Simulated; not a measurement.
## Does CaTlCl3 in R3m form from CaCl2 and TlCl?

Plane-wave DFT with scalar-relativistic PAW potentials, cutoff 420 eV, Γ-centred meshes chosen by cell and gap, Gaussian smearing with energies taken to zero width. Every cell was relaxed (cell and atoms) in a run of its own, within the symmetry of its start. Functional: PBE.

The ternary relaxed to R3m, 5 atoms in the computed cell, a = 8.614 Å, c = 12.334 Å; sites (symmetry × multiplicity) Ca 3m × 3, Tl 3m × 3, Cl .m × 9.

Total energies hold large constants for each element; a whole number of eV per atom of each element is taken off below, which cancels in a balanced reaction.

| compound | lowest structure computed | structures tried | V (Å³/atom) | gap on mesh (eV) | E (eV per formula unit, common shift removed) |
| --- | --- | --- | --- | --- | --- |
| CaTlCl3 | R3m | 1 | 52.84 | 3.65 | -9.4046 |
| CaCl2 | Pnnm | 4 | 29.13 | 5.33 | -8.0979 |
| TlCl | Fm-3m | 4 | 34.79 | 2.55 | -2.7035 |

Question: Balance the reaction and work out its energy at 0 K.

Answer: The balance is CaCl2 + TlCl → CaTlCl3. ΔE = 1.397 eV per formula unit, 279 meV/atom, and the volume changes by 68.3 %. This form of the ternary lies above these binaries, so at 0 K it is at best metastable, by at least this much, an amount that few known phases reach. Against the elements it is bound by 1.61 eV/atom, 6 times the size of this reaction energy: the binaries together are bound more strongly still, and stability is decided by the small difference. A lower form of a binary that wasn't tried would raise the value, and a lower form of the ternary would lower it. This functional puts TlCl lowest in Fm-3m, which isn't its usual phase at room temperature.

Spin-orbit coupling is left out, which matters for the bands of heavy elements. For Tl, Pb and Bi spin-orbit coupling shifts energies too.

Time and hardware: 6 timed runs behind this took 4 s to 2.9 min of wall time each (median 8.7 s), on one thread of Arm Neoverse N1 or Arm Neoverse V2 (where recorded). Launch command of the longest: `dft run input.yaml --threads 1 --pin off --max-ram 2560MiB --backend cpu --events-out ev --progress --plain --runs-dir out`. Some hosts were shared, so the times are rough. The program was a development build.
